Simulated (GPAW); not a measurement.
# SmAs (Fm-3m) in GPAW: single point with PBE

Aim: the single point of SmAs with PBE.

Program: GPAW 26.7.0. These are calculated values, not measurements. Logs are shortened: lines on timing, memory, paths and dates and some standing lists are left out, and cuts for length are marked. The log counts tension as positive stress, the text compression.

### Step 1. Starting point

The structure is cubic, space group Fm-3m (No. 225). The conventional cell has a = 5.921 Å, b = 5.921 Å, c = 5.921 Å, α = 90.00°, β = 90.00°, γ = 90.00°. Sm (site symmetry m-3m) has 6 As at 2.96 Å as nearest neighbours. As (site symmetry m-3m) is surrounded by 6 Sm at 2.96 Å.

### Step 2. Single point, PBE, collinear spin, ferromagnetic start

File SmAs.cif:

```cif
data_SmAs
_cell_length_a 4.18677925
_cell_length_b 4.18677925
_cell_length_c 4.18677925
_cell_angle_alpha 60.00000000
_cell_angle_beta 60.00000000
_cell_angle_gamma 60.00000000
_space_group_name_H-M_alt 'P1'
_space_group_name_Hall 'P 1'
_space_group_IT_number 1
loop_
_space_group_symop_operation_xyz
'x,y,z'
loop_
_atom_site_label
_atom_site_type_symbol
_atom_site_symmetry_multiplicity
_atom_site_Wyckoff_symbol
_atom_site_fract_x
_atom_site_fract_y
_atom_site_fract_z
_atom_site_occupancy
Sm1 Sm 1 a 0.0000000000 0.0000000000 0.0000000000 1
As1 As 1 a 0.5000000000 0.5000000000 0.5000000000 1
```

Potentials or basis: GPAW PAW data sets (gpaw-data 1.2.1), pw.

Started as:

```bash
OMP_NUM_THREADS=1 gpaw run SmAs.cif -p 'mode=PW(800),xc=PBE,kpts={size:(8,8,8),gamma:True},occupations={name:fermi-dirac,width:0.05},nbands=24,convergence={density:1e-05,energy:1e-05},maxiter=150,txt=gpaw.txt' --properties efsMm -w gs.gpw --modify 'atoms.set_initial_magnetic_moments([5.0, 0.0])'
```

Output:

```text
__  _  _
 | _ |_)|_||  |
 |__||  | ||/\| - 26.7.0

Input parameters:
  mode=PW(ecut=800.0),
  convergence={'density': 1e-05, 'energy': 1e-05},
  kpts=MonkhorstPack(size=[8, 8, 8], gamma=True),
  maxiter=150,
  nbands=24,
  occupations=Occupations(name='fermi-dirac', width=0.05),
  xc=XC(name='PBE')

Diagonalizing LCAO Hamiltonian
Converting LCAO to pw mode

                   As

       Sm

Atoms  # Å, Bohr magnetons
|   | symbol |        x |        y |        z |    initial magnetic moments |
|---|--------|----------|----------|----------|-----------------------------|
| 0 |     Sm | 0.000000 | 0.000000 | 0.000000 | ( 0.0000,  0.0000,  5.0000) |
| 1 |     As | 4.186779 | 2.417238 | 1.709245 | ( 0.0000,  0.0000,  0.0000) |

Unit cell  # Å
| periodic |        x |        y |        z |  lengths |    angles |
|----------|----------|----------|----------|----------|-----------|
|      yes | 4.186779 | 0.000000 | 0.000000 | 4.186779 | 60.000000 |
|      yes | 2.093390 | 3.625857 | 0.000000 | 4.186779 | 60.000000 |
|      yes | 2.093390 | 1.208619 | 3.418491 | 4.186779 | 60.000000 |

Number of symmetries: 48
Symmetry operations  # r_c * U_cc + t_c -> r_c
|    | kind |            matrix            |
|----|------|------------------------------|
|  0 |  σ   |  1, 0, 0,  1, 0,-1,  1,-1, 0 |
|  1 |  C2  |  1, 0, 0,  1,-1, 0,  1, 0,-1 |
|  2 |  E   |  1, 0, 0,  0, 1, 0,  0, 0, 1 |
|  3 |  σ   |  1, 0, 0,  0, 0, 1,  0, 1, 0 |
|  4 |  C4  |  1, 0,-1,  1, 0, 0,  1,-1, 0 |
|  5 |  S6  |  1, 0,-1,  1,-1, 0,  1, 0, 0 |
|  6 |  σ   |  1, 0,-1,  0, 1,-1,  0, 0,-1 |
|  7 |  C3  |  1, 0,-1,  0, 0,-1,  0, 1,-1 |
|  8 |  S6  |  1,-1, 0,  1, 0, 0,  1, 0,-1 |
|  9 |  C4  |  1,-1, 0,  1, 0,-1,  1, 0, 0 |
| 10 |  C3  |  1,-1, 0,  0,-1, 1,  0,-1, 0 |
| 11 |  σ   |  1,-1, 0,  0,-1, 0,  0,-1, 1 |
| 12 |  σ   |  0, 1, 0,  1, 0, 0,  0, 0, 1 |
| 13 |  C4  |  0, 1, 0,  0, 1,-1, -1, 1, 0 |
| 14 |  C3  |  0, 1, 0,  0, 0, 1,  1, 0, 0 |
| 15 |  S6  |  0, 1, 0, -1, 1, 0,  0, 1,-1 |
| 16 |  C2  |  0, 1,-1,  1, 0,-1,  0, 0,-1 |
| 17 |  σ   |  0, 1,-1,  0, 1, 0, -1, 1, 0 |
| 18 |  S4  |  0, 1,-1,  0, 0,-1,  1, 0,-1 |
| 19 |  C4  |  0, 1,-1, -1, 1, 0,  0, 1, 0 |
| 20 |  C3  |  0, 0, 1,  1, 0, 0,  0, 1, 0 |
| 21 |  σ   |  0, 0, 1,  0, 1, 0,  1, 0, 0 |
| 22 |  S6  |  0, 0, 1,  0,-1, 1, -1, 0, 1 |
| 23 |  C4  |  0, 0, 1, -1, 0, 1,  0,-1, 1 |
| 24 |  S4  |  0, 0,-1,  1, 0,-1,  0, 1,-1 |
| 25 |  C3  |  0, 0,-1,  0, 1,-1,  1, 0,-1 |
| 26 |  C2  |  0, 0,-1,  0,-1, 0, -1, 0, 0 |
| 27 |  S6  |  0, 0,-1, -1, 0, 0,  0,-1, 0 |
| 28 |  S4  |  0,-1, 1,  1,-1, 0,  0,-1, 0 |
| 29 |  C4  |  0,-1, 1,  0, 0, 1, -1, 0, 1 |
| 30 |  C2  |  0,-1, 1,  0,-1, 0,  1,-1, 0 |
| 31 |  σ   |  0,-1, 1, -1, 0, 1,  0, 0, 1 |
| 32 |  C3  |  0,-1, 0,  1,-1, 0,  0,-1, 1 |
| 33 |  S6  |  0,-1, 0,  0, 0,-1, -1, 0, 0 |
| 34 |  S4  |  0,-1, 0,  0,-1, 1,  1,-1, 0 |
| 35 |  C2  |  0,-1, 0, -1, 0, 0,  0, 0,-1 |
| 36 |  C2  | -1, 1, 0,  0, 1, 0,  0, 1,-1 |
| 37 |  S6  | -1, 1, 0,  0, 1,-1,  0, 1, 0 |
| 38 |  S4  | -1, 1, 0, -1, 0, 1, -1, 0, 0 |
| 39 |  C3  | -1, 1, 0, -1, 0, 0, -1, 0, 1 |
| 40 |  S6  | -1, 0, 1,  0, 0, 1,  0,-1, 1 |
| 41 |  C2  | -1, 0, 1,  0,-1, 1,  0, 0, 1 |
| 42 |  C3  | -1, 0, 1, -1, 1, 0, -1, 0, 0 |
[... 95 lines left out ...]
    |    d |        |       0.000 |    1.058 |

    Using partial waves for As as LCAO basis

Reference energy: -345240.743317  # eV

eigensolver:
  PPCG
  Converge bands: occupied
  niter=2

density mixing:
  MSR1-Mixer
  Pratt-step length: 0.05
  Maximum mixing coefficient: 0.75
  Old densities: 10
  SVD Regularization: 0.005
  Good broyden scale: 1.0
  Trust region scale: 1.0
  Backstep threshold: 4.0
  History deletion threshold: 6.0
  Fourier metric: weight=20.0, sigma=0.015

occupation numbers:
  Fermi-Dirac:
    width: 0.0500  # eV

poisson solver:
  ecut: 6400.0  # eV

xc functional:
  name: PBE with 2 nearest neighbor stencil

convergence criteria:
- Maximum integral of absolute [dens]ity change: 1e-05 electrons / valence electron
- Maximum [total energy] change in last 3 cyles: 1e-05 eV / valence electron
- Maximum integral of absolute [eigenst]ate change: 4e-08 eV^2 / valence electron
maximum number of iterations: 150

SCF iterations
|iter     | |      energy | eigst |  dens |  magmom |
|---------|-|-------------|-------|-------|---------|
|iter:   1| |  -20.576332 | -0.19 |       |  +5.0084|
|iter:   2| |  -15.919162 | -0.99 | -0.46 |  +4.9262|
|iter:   3| |  -15.015510 | -1.49 | -0.97 |  +4.9301|
|iter:   4| |  -15.932745 | -1.33 | -1.08 |  +4.9534|
|iter:   5| |  -14.994644 | -1.52 | -0.67 |  +5.0752|
|iter:   6| |  -15.010222 | -2.36 | -1.19 |  +5.2382|
|iter:   7| |  -15.008657 | -3.45 | -1.34 |  +5.3451|
|iter:   8| |  -15.011256 | -3.86 | -1.89 |  +5.3309|
|iter:   9| |  -15.010386 | -4.41 | -1.73 |  +5.2943|
|iter:  10| |  -15.009857 | -4.06 | -1.85 |  +5.2251|
|iter:  11| |  -15.009613 | -6.06 | -3.02 |  +5.2240|
|iter:  12| |  -15.009721 | -6.36 | -3.07 |  +5.2164|
|iter:  13| |  -15.009729c| -7.77c| -4.05 |  +5.2156|
|iter:  14| |  -15.009730c| -8.05c| -4.57 |  +5.2151|
|iter:  15| |  -15.009730c| -8.82c| -5.27c|  +5.2150|

Converged in 15 steps
Energy contributions relative to reference atoms: (reference = -345240.743317)

Energy contributions:
  Kinetic:         -11.459451
  Coulomb:           8.194556
  Zero:              1.019241
  External:          0.000000
  Xc:              -12.708220
  Entropy:          -0.111713
  Spinorbit:         0.000000
  ----------------------------
  Free energy:     -15.065587
  Extrapolated:    -15.009730

dipole moment: (-48.501624, -28.002426, -19.800705)  # |e|*Ang

Total magnetic moment: (0.000000, 0.000000, 5.215050)

Local magnetic moments
|        x |        y |         z |
|----------|----------|-----------|
| 0.000000 | 0.000000 |  5.243480 |  # Sm   0
| 0.000000 | 0.000000 | -0.115051 |  # As   1

Fermi level: 7.436
Eigenvalues  # (at kpt = [0.000, 0.000, 0.000])
| band index |      eig [eV] | occ [0-1] |      eig [eV] | occ [0-1] |
|------------|---------------|-----------|---------------|-----------|
|          0 |       -31.919 |     1.000 |       -29.458 |     1.000 |
|          1 |       -11.288 |     1.000 |        -9.476 |     1.000 |
|          2 |       -11.288 |     1.000 |        -9.476 |     1.000 |
|          3 |       -11.288 |     1.000 |        -9.476 |     1.000 |
|          4 |        -2.633 |     1.000 |        -2.726 |     1.000 |
|          5 |         6.817 |     1.000 |         8.034 |     0.000 |
[... 8 lines left out ...]
|         14 |         9.219 |     0.000 |        11.213 |     0.000 |
|         15 |         9.670 |     0.000 |        11.213 |     0.000 |
|        ... |               |           |               |           |
|         23 |        22.677 |     0.000 |        23.274 |     0.000 |

No gap
No difference between direct/indirect transitions

Forces  # eV/Ang
|       x |       y |       z |
|---------|---------|---------|
| 0.00000 | 0.00000 | 0.00000 |  # Sm   0
| 0.00000 | 0.00000 | 0.00000 |  # As   1

Stress tensor  # eV/Ang^3
|         x |         y |         z |
|-----------|-----------|-----------|
| -0.022246 |  0.000000 |  0.000000 |
|  0.000000 | -0.022246 |  0.000000 |
|  0.000000 |  0.000000 | -0.022246 |

# Writing to gs.gpw (mode='')
```

It took 2 min on 1 thread of Arm Neoverse V1, shared host; peak memory 0.27 GiB.

Results:

| Property | Result |
| --- | --- |
| Free energy | -15.0656 eV |
| Pressure | 3.6 GPa |
| Band gap on the k mesh | none (metal or under the smearing width) |
| Net moment | 5.22 μB per cell |
| Site moments | Sm +5.24; As -0.12 μB |

Levels at points of the mesh, in eV from the Fermi level:
Spin up:
| k point | band 11 | band 12 | band 13 | band 14 | band 15 | band 16 |
| --- | --- | --- | --- | --- | --- | --- |
| (0.00, 0.00, 0.00) | -0.06 | -0.06 | 1.78 | 1.78 | 1.78 | 2.23 |
| (0.50, 0.50, 0.00) | -0.11 | -0.11 | -0.09 | 0.29 | 0.89 | 0.89 |
| (0.50, 0.50, 0.50) | -0.17 | -0.10 | -0.10 | -0.07 | -0.05 | 4.85 |
Spin down:
```tsv
k point	band 4	band 5	band 6	band 7	band 8	band 9	band 10	band 11	band 12	band 13
(0.00, 0.00, 0.00)	-16.91	-10.16	0.60	0.60	0.60	2.72	2.72	2.72	3.47	3.70
(0.50, 0.50, 0.00)	-17.05	-9.51	-1.33	0.02	0.02	0.66	3.54	3.59	3.62	3.62
(0.50, 0.50, 0.50)	-16.94	-8.65	-3.27	-1.30	-1.30	3.14	3.49	3.49	3.63	3.63
```

Caveat: one-centre terms of the f shell are cut off; the magnetic or orbital state may not be the lowest; spin-orbit coupling is left out, which moves the levels of the heavy elements; without U or exact exchange the f levels are misplaced, which can close gaps and shift moments and volumes.
